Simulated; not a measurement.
# Computed properties of ThCo

```
Th Co
1.0
     1.87000   -5.44000    0.00000
     1.87000    5.44000    0.00000
     0.00000    0.00000    4.16000
Th Co
2 2
Direct
  0.86400 0.13600 0.25000
  0.13600 0.86400 0.75000
  0.58400 0.41600 0.25000
  0.41600 0.58400 0.75000
```

Atoms are numbered in the order listed.

The cell is COD entry 2310287, as deposited and not checked against the literature; nothing was relaxed.

Spin–orbit coupling is left out, though it moves levels of the heavy atoms by tenths of an eV or more.

Levels of theory: DFT, PBE, all-electron LAPW, scalar-relativistic; DFT, PBE, PAW with the program's default frozen-core files, scalar-relativistic.

For LAPW: a Γ-centred 9×9×8 k mesh, Fermi–Dirac smearing of 0.05 eV, basis error target 0.5 meV/atom, spin-polarised from start moments Co3 2, Co4 2 μB (the moments died away, and the run ended non-magnetic). PAW takes a cutoff of 420 eV at this cell. The runs share mesh, smearing and spin set-up. Values come from LAPW unless marked.

| Property | Result |
| --- | --- |
| Band gap | none: bands cross the Fermi level, a metal |
| Volume per atom | 21.16 Å³ |

(1) Pressure at this cell: what does the calculation give?

(2) Bader charges (from the PAW run): what does the calculation give?

(3) Predict this quantity. Density of states at the Fermi level (0.2 eV bin).

(4) Predict this quantity. Largest force.

(5) Predict this quantity. Löwdin charges (with 0.24 e of the cell spilling out of the atomic basis, so their sizes and signs hang on that basis).

(6) Stress xx, yy, zz (compression positive): what does the calculation give?

Answers

(1) -22.2 kbar.

(2) Th1 +1.11, Co3 -1.11 e.

(3) 3.76 states/eV per cell.

(4) 0.0138 Ry/bohr on Co3.

(5) Th1 -0.28, Co3 0.40 e.

(6) -2.27, -1.43, -2.95 GPa.

Cost: of two timed runs behind this (inputs of 4 atoms), the shorter took 2.1 min of wall time and the longer 11 min, on one thread (processor not recorded). The program was a development build.
